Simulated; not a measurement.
The calculation used an electronic-structure code, DFT PBE, scalar-relativistic, plane waves, PAW. All cells share a 420 eV cutoff and Γ-centred k meshes spaced at most about 0.3 Å⁻¹ (about 0.25 or finer for metals, 2π included). No spin polarisation.

These are static total energies at zero pressure.

Compare these two cells of Hf5Ge3, each relaxed at this level.

A.

```xyz
16
Lattice="7.9988 0.0000 0.0000 -3.9994 6.9271 0.0000 0.0000 0.0000 5.5598" Properties=species:S:1:pos:R:3 pbc="T T T"
Hf    0.0000    4.6181    0.0000
Hf    3.9994    2.3090    2.7799
Hf    3.9994    2.3090    0.0000
Hf    0.0000    4.6181    2.7799
Hf    2.0132    0.0000    1.3900
Hf    1.0066    1.7435    4.1699
Hf   -2.9928    5.1837    4.1699
Hf   -1.0066    1.7435    1.3900
Hf    2.9928    5.1837    1.3900
Hf    5.9856    0.0000    4.1699
Ge    4.8814    0.0000    1.3900
Ge    2.4407    4.2274    4.1699
Ge   -1.5587    2.6997    4.1699
Ge   -2.4407    4.2274    1.3900
Ge    1.5587    2.6997    1.3900
Ge    3.1174    0.0000    4.1699
```

B.

```xyz
16
Lattice="-3.5129 3.5129 6.2353 3.5129 -3.5129 6.2353 3.5129 3.5129 -6.2353" Properties=species:S:1:pos:R:3 pbc="T T T"
Hf    0.0000    0.0000    0.0000
Hf    0.0000    0.0000    6.2353
Hf    2.4022    1.1107   -1.9017
Hf    2.4022   -1.1107    8.1370
Hf    2.4022    1.1107    1.9017
Hf    1.1107    2.4022    4.3335
Hf    1.1107    4.6236   -1.9017
Hf    2.4022   -1.1107    4.3335
Hf    1.1107    2.4022    8.1370
Hf    1.1107    4.6236    1.9017
Ge   -0.9771    2.5358    6.2353
Ge    4.4899    0.9771    0.0000
Ge    0.9771    2.5358    0.0000
Ge    2.5358    0.9771    6.2353
Ge    0.0000    0.0000    9.3529
Ge    0.0000    0.0000    3.1176
```

Task: Which form is favoured at zero pressure, and by what margin per atom?

Result: A is lower, by 50 meV/atom. A has space group P6_3/mcm (No. 193), 19.3 Å³/atom and no gap on its mesh; B has space group I4/mcm (No. 140), 19.2 Å³/atom and no gap. Counting Ge atoms around Hf (those within 1.25 times the shortest such distance or 1.15 times the sum of covalent radii, 1.27 where that leaves under three; a plus sign parts nearer from farther groups; a slash parts the counts of unlike sites), A has Hf 5/6 and B has Hf 5/4+2. Origin: A, reached from a Materials Project cell, among other starts; B, invented.

Spin–orbit coupling, which can matter for Hf, is left out. Cells relaxed within their symmetry can be saddle points.
